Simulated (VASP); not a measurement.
# ZrSe₂: relaxation with set parts of the cell free, by functional and free to move

ZrSe₂, P1 (no. 1), 3 atoms in the cell.

| Functional | Free to move | Volume (Å³/atom) | Pressure in a fresh run at the final cell (GPa) | Pressure printed at the end of the relaxation (GPa) | Ionic steps, all stages | Electronic steps, all stages |
|---|---|---|---|---|---|---|
| LDA | atoms | 26.202 | -3.10 | -3.10 | 14 | 92 |
| LDA | atoms, shape and volume | 23.399 | -0.02 | -0.03 | 28 | 176 |
| LDA | atoms and shape at fixed volume | 26.202 | -1.90 | -1.90 | 15 | 100 |
| LDA | atoms and volume | 23.486 | -0.01 | -0.03 | 19 | 139 |
| LDA | atoms and the z components of the lattice | 24.560 | -2.49 | -2.49 | 15 | 117 |
| LDA | atoms and the x and y components of the lattice | 24.583 | -0.57 | -0.57 | 30 | 177 |
| LDA | atoms and the y and z components of the lattice | 23.726 | -0.89 | -0.89 | 24 | 154 |
| PBE | atoms | 26.202 | 0.22 | 0.22 | 14 | 90 |
| PBE | atoms, shape and volume | 27.788 | 0.00 | 0.02 | 25 | 178 |
| PBE | atoms and shape at fixed volume | 26.202 | 0.70 | 0.70 | 16 | 111 |
| PBE | shape alone | 26.202 | 1.05 | 1.05 | 11 | 81 |
| PBE | shape and volume | 26.555 | 0.03 | 0.02 | 11 | 89 |
| PBE | volume alone | 26.521 | 0.01 | 0.00 | 7 | 64 |
| PBE | atoms and volume | 26.352 | 0.05 | 0.05 | 16 | 112 |
| PBE | atoms and the z components of the lattice | 27.943 | -0.22 | -0.24 | 22 | 159 |
| PBE | atoms and the x and y components of the lattice | 26.137 | 0.37 | 0.37 | 22 | 128 |
| PBE | atoms and the y and z components of the lattice | 27.721 | -0.03 | -0.03 | 30 | 192 |

Limits: the start was distorted on purpose (random strain, atoms moved at random), so the space group given is the start's and not the crystal's; the crystal is layered and the functional holds no dispersion, so the layer spacing and the volume aren't physical.

## Input of the first row

INCAR.step1:
```
  ALGO = Normal
  EDIFF = 1E-6
  EDIFFG = -0.01
  ENCUT = 300
  GGA = CA
  IBRION = 2
  ISIF = 2
  ISMEAR = 0
  ISYM = 0
  KPAR = 4
  LASPH = T
  LCHARG = F
  LREAL = F
  LWAVE = F
  NELM = 100
  NSW = 60
  POTIM = 0.5
  PREC = Accurate
  SIGMA = 0.05
```

INCAR.step3, as INCAR.step1 but for:
```
- EDIFFG = -0.01
- IBRION = 2
- NSW = 60
- POTIM = 0.5
+ NSW = 0
```

KPOINTS:
```
k-points
0
Gamma
  5 5 3
```

POSCAR.step1:
```
ZrSe2
1.0
    3.8111250000     -0.0091440000     -0.0039220000
   -1.9134820000      3.3235150000      0.0188590000
   -0.0063940000      0.0318110000      6.2145740000
Zr Se
1 2
Direct
    0.0106280000      0.0007340000     -0.0003730000
    0.6578320000      0.3352430000      0.7504920000
    0.3315400000      0.6640230000      0.2498810000
```

POSCAR.step3:
```
ZrSe2
1.0
    3.8111250000     -0.0091440000     -0.0039220000
   -1.9134820000      3.3235150000      0.0188590000
   -0.0063940000      0.0318110000      6.2145740000
Zr Se
1 2
Direct
    0.0001915814      0.9999009824      0.0000269523
    0.6691636549      0.3389004655      0.7536871849
    0.3306447637      0.6611985520      0.2462858628
```

Commands (each step's output is kept before the next begins):
```
cat potpaw_LDA.64/Zr_sv/POTCAR potpaw_LDA.64/Se/POTCAR > POTCAR
cp INCAR.step1 INCAR
cp POSCAR.step1 POSCAR
mpirun -np 4 vasp_std > vasp.out
cp CONTCAR POSCAR
mpirun -np 4 vasp_std > vasp.out
cp CONTCAR POSCAR
cp INCAR.step3 INCAR
cp POSCAR.step3 POSCAR
mpirun -np 4 vasp_std > vasp.out
```

Changes of the last row against the first:
```
(step 1)
- GGA = CA
- NSW = 60
- ISIF = 2
+ NSW = 80
+ ISIF = 3
+ LATTICE_CONSTRAINTS = .FALSE. .TRUE. .TRUE.
(step 2)
- GGA = CA
- NSW = 60
- ISIF = 2
+ NSW = 80
+ ISIF = 3
+ LATTICE_CONSTRAINTS = .FALSE. .TRUE. .TRUE.
(step 3)
- GGA = CA
- cat potpaw_LDA.64/Zr_sv/POTCAR potpaw_LDA.64/Se/POTCAR > POTCAR
+ cat potpaw_PBE.64/Zr_sv/POTCAR potpaw_PBE.64/Se/POTCAR > POTCAR
```

VASP 6.6.1 took 28 s on 4 cores (Intel Xeon 6975P-C (Granite Rapids)), a shared host.
